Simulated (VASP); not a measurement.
# Settings for SiO₂: self-consistent run

SiO₂, P1 (no. 1), 27 atoms in the cell. PBEsol; PAW potentials Si, O (PBE set). VASP 6.6.1.

Wanted: energy within 0.5 meV/atom; forces within 0.003 eV/Å.

What the run is for: forces in a large cell; Accuracy asked: tight; Cell repeated: 1 × 1 × 3.

POSCAR:
```
SiO2
1.0
    4.9149661767      0.0000000000      0.0000000000
   -2.4574830884      4.2564855678      0.0000000000
    0.0000000000      0.0000000000     16.2939034200
Si O
9 18
Direct
    0.4672000000     -0.0095120000      0.1093550000
    0.4590920000     -0.0027890000      0.4456860000
    0.4750820000     -0.0032880000      0.7814540000
   -0.0110490000      0.4574750000      0.2216810000
    0.0033070000      0.4708350000      0.5533620000
    0.0081770000      0.4684180000      0.8884160000
    0.5352790000      0.5304120000      0.0013010000
    0.5248980000      0.5329690000      0.3323440000
    0.5288860000      0.5221260000      0.6664110000
    0.8553690000      0.5819150000      0.2945090000
    0.8573140000      0.5866660000      0.6263510000
    0.8581350000      0.5910380000      0.9593450000
    0.7207180000      0.1317410000      0.1827120000
    0.7259110000      0.1399730000      0.5167760000
    0.7334460000      0.1456760000      0.8488390000
    0.4130230000      0.2727160000      0.0711670000
    0.4086160000      0.2659010000      0.4039380000
    0.4054000000      0.2741860000      0.7394690000
    0.1351360000      0.7336700000      0.1510170000
    0.1556400000      0.7479770000      0.4849860000
    0.1475340000      0.7355210000      0.8158270000
    0.5856460000      0.8624930000      0.0401080000
    0.5838580000      0.8548660000      0.3713260000
    0.5996810000      0.8669920000      0.7062880000
    0.2689820000      0.4172630000      0.2609780000
    0.2587640000      0.4077380000      0.5952700000
    0.2779080000      0.4180850000      0.9289130000
```

The series start from Plane-wave cutoff (eV): 460; Projection operators (LREAL): Auto, ROPT -0.00025; Electronic threshold (eV): 1e-5; Parallel layout: defaults; Bands a block (NSIM): NSIM=4; Data layout and linear algebra: defaults. Each series keeps the choices made before it, and each single choice may use up half of a tolerance.

## Plane-wave cutoff (eV)

| Plane-wave cutoff (eV) | Energy less reference (meV/atom) | Forces, largest deviation (eV/Å) | SCF iterations | Time (s) |
|---|---|---|---|---|
| 360 | -21.44 | 0.0216 | 14 | 22 |
| 400 | -9.88 | 0.0107 | 14 | 23 |
| 460 | 1.68 | 0.0087 | 14 | 28 |
| 520 | 3.41 | 0.0086 | 14 | 40 |
| 640 (reference) | 0.00 | 0.0000 | 14 | 43 |

Chosen: 640; the next looser run is off by more than half of the tolerance, so convergence isn't shown beyond this value.

## Projection operators (LREAL)

| Projection operators (LREAL) | Energy less reference (meV/atom) | Forces, largest deviation (eV/Å) | SCF iterations | Time (s) |
|---|---|---|---|---|
| Auto, ROPT -0.005 | -6.46 | 0.1461 | 14 | 36 |
| Auto, ROPT -0.002 | -0.40 | 0.0549 | 14 | 35 |
| Auto, ROPT -0.001 | -0.27 | 0.0536 | 14 | 39 |
| Auto, ROPT -0.0005 | -0.15 | 0.0176 | 14 | 41 |
| Auto, ROPT -0.00025 | -0.14 | 0.0041 | 14 | 43 |
| Auto, ROPT -0.0001 | -0.22 | 0.0028 | 14 | 42 |
| False (reference) | 0.00 | 0.0000 | 14 | 36 |

Chosen: False; the one before it in the list is off by more than half of the tolerance.

## Electronic threshold (eV)

| Electronic threshold (eV) | Energy less reference (meV/atom) | Forces, largest deviation (eV/Å) | SCF iterations | Time (s) |
|---|---|---|---|---|
| 0.001 | 0.00 | 0.0143 | 12 | 29 |
| 0.0001 | 0.00 | 0.0071 | 13 | 31 |
| 1e-5 | 0.00 | 0.0057 | 14 | 36 |
| 1e-6 | 0.00 | 0.0029 | 15 | 38 |
| 1e-7 (reference) | 0.00 | 0.0000 | 18 | 46 |

Chosen: 1e-7; the next looser run is off by more than half of the tolerance, so convergence isn't shown beyond this value.

## Parallel layout

| Parallel layout | Energy less reference (meV/atom) | Forces, largest deviation (eV/Å) | SCF iterations | Time (s) |
|---|---|---|---|---|
| defaults | 0.00 | 0.0000 | 18 | 46 |
| NCORE=2 | 0.00 | 0.0000 | 18 | 42 |
| NCORE=4 | 0.00 | 0.0000 | 18 | 38 |
| NCORE=8 | 0.00 | 0.0000 | 18 | 38 |
| KPAR=2 | 0.00 | 0.0000 | 18 | 51 |
| KPAR=2 NCORE=2 | 0.00 | 0.0000 | 18 | 45 |
| KPAR=4 | 0.00 | 0.0000 | 18 | 64 |
| KPAR=4 NCORE=2 | 0.00 | 0.0000 | 18 | 62 |
| NPAR=2 | 0.00 | 0.0000 | 18 | 36 |

Chosen: defaults; no other choice that stays within half of the tolerance saves 30 % of the time.

## Bands a block (NSIM)

| Bands a block (NSIM) | Energy less reference (meV/atom) | Forces, largest deviation (eV/Å) | SCF iterations | Time (s) |
|---|---|---|---|---|
| NSIM=4 | 0.00 | 0.0000 | 18 | 46 |
| NSIM=1 | 0.00 | 0.0000 | 18 | 40 |
| NSIM=2 | 0.00 | 0.0000 | 18 | 47 |
| NSIM=8 | 0.00 | 0.0003 | 18 | 52 |
| NSIM=16 | 0.00 | 0.0003 | 19 | 58 |

Chosen: NSIM=4.

## Data layout and linear algebra

| Data layout and linear algebra | Energy less reference (meV/atom) | Forces, largest deviation (eV/Å) | SCF iterations | Time (s) |
|---|---|---|---|---|
| defaults | 0.00 | 0.0000 | 18 | 46 |
| LPLANE=False | 0.00 | 0.0000 | 18 | 47 |
| LSCALAPACK=False | 0.00 | 0.0000 | 18 | 51 |
| LSCALU=True | 0.00 | 0.0000 | 18 | 51 |

Chosen: defaults.

The chosen settings are those of the reference run.

## The input

INCAR:
```
ALGO = Normal
EDIFF = 1E-7
EFERMI = MIDGAP
ENCUT = 640
GGA = PS
GGA_COMPAT = False
ISIF = 2
ISMEAR = 0
ISYM = 0
LASPH = True
LCHARG = False
LREAL = False
LWAVE = False
NELM = 120
NSIM = 4
PREC = Accurate
SIGMA = 0.03
```

KPOINTS:
```
k-points
0
Gamma
  3 3 1
```

Commands:
```
cat potpaw_PBE.64/Si/POTCAR potpaw_PBE.64/O/POTCAR > POTCAR
mpirun -np 8 vasp_std > vasp.out
```

Limits: Only the k mesh 3 × 3 × 1 was run, so its error is untested.

The chosen input took VASP 6.6.1 46 s on 8 cores (Intel Xeon Platinum 8488C (Sapphire Rapids)), a shared host.

## An input that fails: Gamma-only program on a mesh of k points

VASP's message: You are using the Gamma-point-only version with more than one k-point or some other non-Gamma k-point.

k mesh: 3 × 3 × 1 becomes 2 × 2 × 2.

Changes against the starting input:
```
- NELM = 120
+ NELM = 98
- vasp_std
+ vasp_gam
(KPOINTS)
-k-points
+Automatic mesh
-  3 3 1
+  2 2 2
+  0 0 0
```
